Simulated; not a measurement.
Crystal: HBr.

```
CELL_PARAMETERS angstrom
3.35378 0.00000 0.00000
1.67689 4.03881 0.00000
1.67689 0.00000 4.25440
ATOMIC_POSITIONS crystal
Br 0.50977 0.99728 0.98875
H 0.01527 0.00126 0.99653
```

The cell comes from a database or a generator and needn't be the stable form of this composition.

Base run:

| Property | Result |
| --- | --- |
| Program | unnamed code |
| Functional | LDA |
| Potentials or basis | all-electron LAPW, scalar-relativistic |
| Cutoff | 392 eV (chosen from the basis error) |
| Basis error allowed | 0.001 eV/atom |
| k mesh | 9 × 7 × 6 |
| Occupations | gaussian, width 0.02 eV |
| Spin | no spin polarisation |

Its results: band gap on the k mesh 1.64 eV, indirect (least direct gap 2.01 eV); pressure -0.8 GPa; largest force 0.558 eV/Å.

Q: The run is repeated on the same cell with these changes: functional from LDA to RPBE; occupations from gaussian, width 0.02 eV to gaussian, width 0.1 eV. What comes out?

A: Band gap on the k mesh 1.54 eV, indirect (least direct gap 1.89 eV); pressure 0.9 GPa; largest force 0.724 eV/Å.

Caveats: an odd mesh through Γ misses points on the zone boundary, where band edges often lie.

Wall-clock times with 2 atoms in the input: RPBE single point, 93 s; LDA single point, 1.7 min. They ran on one thread of Intel Xeon at 2.7 GHz. This isn't a like-for-like benchmark. The hosts were shared, so the times are rough. The program was a development build.
